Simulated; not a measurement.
# Band structure of Ag2F

```
Ag F
1.0
     2.99510    0.00000    0.00000
    -1.49755    2.59383    0.00000
     0.00000    0.00000    5.72564
Ag F
2 1
Direct
  0.33333 0.66667 0.69340
  0.66667 0.33333 0.30660
  0.00000 0.00000 0.00000
```

Atoms are numbered in the order listed.

Structure from Materials Project entry mp-1391 (possibly hypothetical), not relaxed further.

Level of theory: DFT, r2SCAN, all-electron LAPW, scalar-relativistic.

The runs use a Γ-centred 16×16×7 k mesh, Fermi–Dirac smearing of 0.03 eV, basis error target 0.5 meV/atom, no spin polarisation.

Points in fractions of the reciprocal vectors of this cell: Γ (0, 0, 0), M (0.5, 0, 0), K (0.333, 0.333, 0), A (0, 0, 0.5), L (0.5, 0, 0.5), H (0.333, 0.333, 0.5). The path joins them by straight lines in the order Γ–M–K–Γ–A–L–H–A–L; legs that retrace an earlier one aren't tabulated. Energies are in eV from the Fermi level.

Q: Metal or insulator at this level of theory?

A: No gap opens: metallic or semimetallic.

Q: Tabulate bands 29 to 36, counted from the lowest band of the run, along the path.

A: 
| k (1/Å) | point | band 29 | band 30 | band 31 | band 32 | band 33 | band 34 | band 35 | band 36 |
| --- | --- | --- | --- | --- | --- | --- | --- | --- | --- |
| 0.00 | Γ | -3.95 | -3.52 | -3.52 | -2.33 | -2.33 | 3.63 | 4.00 | 16.10 |
| 0.17 |  | -3.82 | -3.45 | -3.43 | -2.47 | -2.34 | 3.64 | 4.28 | 15.91 |
| 0.35 |  | -3.77 | -3.31 | -3.17 | -2.71 | -2.38 | 3.70 | 5.02 | 13.99 |
| 0.52 |  | -3.70 | -3.19 | -3.17 | -2.44 | -2.44 | 3.83 | 6.05 | 11.63 |
| 0.69 |  | -3.29 | -3.06 | -3.06 | -2.51 | -1.79 | 4.12 | 7.20 | 9.31 |
| 0.87 |  | -3.07 | -2.96 | -2.64 | -2.59 | -0.79 | 4.56 | 6.93 | 8.66 |
| 1.04 |  | -2.94 | -2.88 | -2.66 | -2.35 | 0.57 | 4.20 | 6.12 | 8.95 |
| 1.21 | M | -2.89 | -2.84 | -2.71 | -2.26 | 1.79 | 2.94 | 6.89 | 7.67 |
| 1.31 |  | -2.96 | -2.76 | -2.67 | -2.25 | 1.88 | 2.98 | 6.92 | 7.71 |
| 1.41 |  | -2.99 | -2.67 | -2.57 | -2.22 | 2.15 | 3.10 | 7.02 | 7.82 |
| 1.51 |  | -3.06 | -2.60 | -2.52 | -2.14 | 2.55 | 3.29 | 7.19 | 8.00 |
| 1.61 |  | -3.16 | -2.57 | -2.51 | -2.02 | 3.06 | 3.55 | 7.42 | 8.24 |
| 1.71 |  | -3.27 | -2.55 | -2.54 | -1.92 | 3.65 | 3.88 | 7.38 | 7.73 |
| 1.81 |  | -3.35 | -2.56 | -2.56 | -1.86 | 4.28 | 4.29 | 6.14 | 8.10 |
| 1.91 | K | -3.39 | -2.57 | -2.57 | -1.84 | 4.74 | 4.74 | 5.16 | 8.56 |
| 2.11 |  | -3.38 | -2.57 | -2.49 | -1.92 | 2.59 | 5.78 | 6.51 | 7.15 |
| 2.31 |  | -3.44 | -2.58 | -2.44 | -2.14 | 0.56 | 5.40 | 7.62 | 8.18 |
| 2.51 |  | -3.56 | -2.71 | -2.55 | -2.38 | -1.11 | 4.49 | 8.02 | 9.47 |
| 2.71 |  | -3.64 | -3.07 | -2.85 | -2.43 | -2.23 | 3.97 | 6.59 | 11.66 |
| 2.91 |  | -3.65 | -3.20 | -3.18 | -2.72 | -2.39 | 3.73 | 5.31 | 13.99 |
| 3.11 |  | -3.79 | -3.43 | -3.40 | -2.51 | -2.35 | 3.65 | 4.36 | 15.90 |
| 3.31 | Γ | -3.95 | -3.52 | -3.52 | -2.33 | -2.33 | 3.63 | 4.00 | 16.10 |
| 3.39 |  | -3.92 | -3.52 | -3.52 | -2.35 | -2.35 | 3.07 | 4.60 | 15.58 |
| 3.47 |  | -3.84 | -3.51 | -3.51 | -2.39 | -2.39 | 2.39 | 5.37 | 14.72 |
| 3.54 |  | -3.73 | -3.48 | -3.48 | -2.47 | -2.47 | 1.77 | 6.15 | 13.84 |
| 3.62 |  | -3.64 | -3.42 | -3.42 | -2.57 | -2.57 | 1.21 | 6.94 | 12.98 |
| 3.70 |  | -3.58 | -3.31 | -3.31 | -2.69 | -2.69 | 0.76 | 7.69 | 12.18 |
| 3.78 |  | -3.56 | -3.18 | -3.18 | -2.82 | -2.82 | 0.46 | 8.31 | 11.53 |
| 3.86 | A | -3.53 | -3.09 | -3.09 | -2.91 | -2.91 | 0.35 | 8.58 | 11.24 |
| 4.03 |  | -3.54 | -3.27 | -3.25 | -2.76 | -2.48 | 0.58 | 8.67 | 11.33 |
| 4.20 |  | -3.52 | -3.49 | -3.44 | -2.57 | -1.89 | 1.12 | 8.91 | 11.58 |
| 4.38 |  | -3.58 | -3.50 | -3.37 | -2.41 | -1.30 | 1.84 | 9.32 | 11.83 |
| 4.55 |  | -3.44 | -3.21 | -3.20 | -2.27 | -0.68 | 2.64 | 9.32 | 10.07 |
| 4.72 |  | -3.17 | -3.01 | -2.79 | -2.18 | 0.09 | 3.49 | 7.21 | 10.26 |
| 4.90 |  | -2.95 | -2.87 | -2.44 | -2.12 | 1.16 | 3.88 | 5.83 | 8.59 |
| 5.07 | L | -2.86 | -2.82 | -2.31 | -2.10 | 2.31 | 2.90 | 6.14 | 7.53 |
| 5.17 |  | -2.86 | -2.83 | -2.31 | -2.14 | 2.37 | 2.95 | 6.19 | 7.54 |
| 5.27 |  | -2.86 | -2.86 | -2.34 | -2.27 | 2.54 | 3.12 | 6.36 | 7.57 |
| 5.37 |  | -2.89 | -2.85 | -2.45 | -2.38 | 2.80 | 3.39 | 6.64 | 7.63 |
| 5.47 |  | -2.92 | -2.84 | -2.65 | -2.43 | 3.13 | 3.73 | 7.02 | 7.72 |
| 5.57 |  | -2.95 | -2.84 | -2.84 | -2.49 | 3.50 | 4.12 | 7.38 | 7.51 |
| 5.67 |  | -3.00 | -2.96 | -2.86 | -2.54 | 3.92 | 4.48 | 6.37 | 8.06 |
| 5.77 | H | -3.06 | -2.92 | -2.92 | -2.56 | 4.40 | 4.40 | 5.88 | 8.42 |
| 5.97 |  | -3.10 | -2.99 | -2.73 | -2.52 | 2.73 | 5.45 | 6.79 | 6.79 |
| 6.17 |  | -3.18 | -2.88 | -2.72 | -2.54 | 1.10 | 4.66 | 7.51 | 8.29 |
| 6.37 |  | -3.15 | -3.01 | -2.79 | -2.77 | -0.10 | 3.32 | 9.55 | 9.90 |
| 6.57 |  | -3.47 | -3.15 | -3.12 | -2.75 | -0.94 | 2.23 | 9.58 | 11.93 |
| 6.77 |  | -3.66 | -3.41 | -3.13 | -2.74 | -1.66 | 1.34 | 9.03 | 11.68 |
| 6.97 |  | -3.53 | -3.42 | -3.13 | -2.79 | -2.38 | 0.64 | 8.69 | 11.36 |
| 7.17 | A | -3.53 | -3.09 | -3.09 | -2.91 | -2.91 | 0.35 | 8.58 | 11.24 |

The run behind this (3 atoms in its input) took 2.4 min (wall time) on one thread of Intel Xeon Platinum 8259CL (Skylake/Cascade Lake). Command: `dft run input.yaml --threads 1 --pin off --max-ram 4096MiB --backend cpu --events-out ev --progress --plain --runs-dir out`. The host was shared with other jobs. The program was a development build.
